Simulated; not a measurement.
# Varying the input for Pd3S

The reference input for the program (plane-wave DFT with PAW):

```yaml
crystal:
  lattice:
    - [3.6843544517, -2.6752412418, 0.0]
    - [3.6843544517, 2.6752412418, 0.0]
    - [0.0, 0.0, 6.41634161]
  atoms:
    - { symbol: Pd, position: [0.95935956, 0.65115434, 0.75] }
    - { symbol: Pd, position: [0.34884566, 0.04064044, 0.75] }
    - { symbol: Pd, position: [0.5, 0.5, 0.0] }
    - { symbol: Pd, position: [0.5, 0.5, 0.5] }
    - { symbol: Pd, position: [0.65115434, 0.95935956, 0.25] }
    - { symbol: Pd, position: [0.04064044, 0.34884566, 0.25] }
    - { symbol: S, position: [0.19169227, 0.80830773, 0.25] }
    - { symbol: S, position: [0.80830773, 0.19169227, 0.75] }
basis:
  ecutwfc: 420
kpoints:
  mp_grid: { grid: [4, 4, 2] }
hamiltonian:
  xc: pbe
scf:
  occupations: { method: gaussian, width: 0.1 }
output:
  forces: true
  stress: true
  eigenvalues: true
```

Command:

```bash
dft run input.yaml --threads 2 --pin off --max-ram 2662MiB --backend cpu --events-out ev --progress --plain --runs-dir out
```

The run converges in 8 SCF iterations on 14 irreducible k-points: pressure 2.68 GPa, largest force 0.074 eV/Å, no gap.

The inputs are trials, many of them unsound on purpose. Their numbers show the effect of the settings and aren't properties of the material. Each trial's input is given as a difference from the reference's; energies are extrapolated to zero smearing where there is one, and pressure is positive in compression. Charged cells sit in a uniform background, and their pressures hang on that convention.

Trial 1:

```diff
 basis:
-  ecutwfc: 420
+  precision: f64
 kpoints:
-  mp_grid: { grid: [4, 4, 2] }
+  mp_grid: { grid: [2, 2, 1] }
 hamiltonian:
+  pseudopotentials: { kind: nc }
 scf:
-  occupations: { method: gaussian, width: 0.1 }
+  occupations: { method: fermi_dirac, width: "100 K" }
+  max_iter: 80
+  convergence: { dr2_threshold: "1e-10 eV" }
+magnetization:
+  spin_polarized: true
+  initial_magnetization: 2.0
```

The run converges in 16 SCF iterations on 3 irreducible k-points: at 1116 eV, the cutoff that these potentials take when none is typed, pressure 3.60 GPa, largest force 0.379 eV/Å, gap on the sampled k-points 0.19 eV (the reference is a metal, so it comes from the sampling or the changed settings), cell moment 0.00 μB. It warns that the starting moments were lost.

Trial 2:

```diff
+total_charge: 12
 scf:
+  max_iter: 3
+  convergence: { accept_max_iter: true }
```

It warns that the printed bands weren't solved further after the SCF. The run stops unconverged after 3 SCF iterations (the limit was accepted, so it prints numbers of an unconverged density).

Next try, with these keys changed back:

```diff
 scf:
-  max_iter: 3
-  convergence: { accept_max_iter: true }
+  max_iter: 65
```

The run converges in 13 SCF iterations on 14 irreducible k-points: pressure -16.02 GPa (with the neutralising background of the charged cell), largest force 1.125 eV/Å, no gap.

Trial 3:

```diff
 kpoints:
-  mp_grid: { grid: [4, 4, 2] }
+  mp_grid: { grid: [2, 2, 1] }
 scf:
-  occupations: { method: gaussian, width: 0.1 }
+  occupations: { method: fermi_dirac, width: "0.02 Ry" }
+  mixing: { algorithm: msr1, beta_mag: 0.5 }
+  max_iter: 67
 output:
+  populations: true
```

The program refuses the input:

```text
  1. inconsistent input (scf.mixing.beta_mag): the run has no spin degree of freedom (magnetization.spin_polarized and magnetization.noncollinear are both off), so there is no magnetisation for it to act on; drop it or enable one of them
  2. inconsistent input (scf.mixing.beta_mag, scf.mixing.algorithm): beta_mag is inert under algorithm: msr1 — the magnetisation block is damped at the arm's one predicted greed (no Stoner window to cap); drop beta_mag, or drop the algorithm (auto …
```

Next try, with these keys changed back:

```diff
 scf:
-  mixing: { algorithm: msr1, beta_mag: 0.5 }
```

The run converges in 8 SCF iterations on 3 irreducible k-points: energy 73.9 meV per atom above the reference, pressure 4.41 GPa, largest force 0.441 eV/Å.

Trial 4:

```diff
 hamiltonian:
+  dispersion: d3bjatm
 scf:
+  convergence: { dr2_threshold: "1e-8 eV" }
```

The run converges in 8 SCF iterations on 14 irreducible k-points: pressure -2.03 GPa, largest force 0.089 eV/Å, no gap. It warns that the SCF threshold is loose for the stress.

Trial 5 (strained):

```diff
 crystal:
   lattice:
-    - [3.6843544517, -2.6752412418, 0.0]
-    - [3.6843544517, 2.6752412418, 0.0]
-    - [0.0, 0.0, 6.41634161]
+    - [3.90411407, -2.9311358951, 0.0944483515]
+    - [3.5882859179, 2.4961759221, -0.0133835637]
+    - [0.0705875857, -0.1293128996, 6.0433552128]
 kpoints:
-  mp_grid: { grid: [4, 4, 2] }
+  mp_grid: { kspacing: 0.55 }
 scf:
-  occupations: { method: gaussian, width: 0.1 }
+  occupations: { method: gaussian }
```

The run converges in 7 SCF iterations on 10 irreducible k-points: energy 80.6 meV per atom above the reference, pressure 7.62 GPa, largest force 0.805 eV/Å, no gap.

Trial 6:

```diff
 basis:
-  ecutwfc: 420
+  ecutwfc: "17 Ry"
 hamiltonian:
-  xc: pbe
+  xc: rpbe
 scf:
+  max_iter: 40
```

The run converges in 8 SCF iterations on 14 irreducible k-points: pressure 13.49 GPa (unreliable at so low a cutoff), largest force 0.136 eV/Å (unreliable too), no gap. It warns that the cutoff lies under the recommended one, 420 eV for these potentials. Forces of RPBE on these PAW sets can be off by 10 %.

Timing: 8 of the runs behind this (inputs of 8 atoms; 1 unconverged or failed) lasted 2.6 to 26 s of wall time each (median 8.1 s), on 2 threads (processor not recorded). For example: RPBE single point, 3.5 s; PBE single point (5 runs), 2.6 to 26 s each; PBE+D3(BJ)+ATM single point, 8.4 s. The times give a sense of scale, and aren't a controlled comparison. The program was a development build.
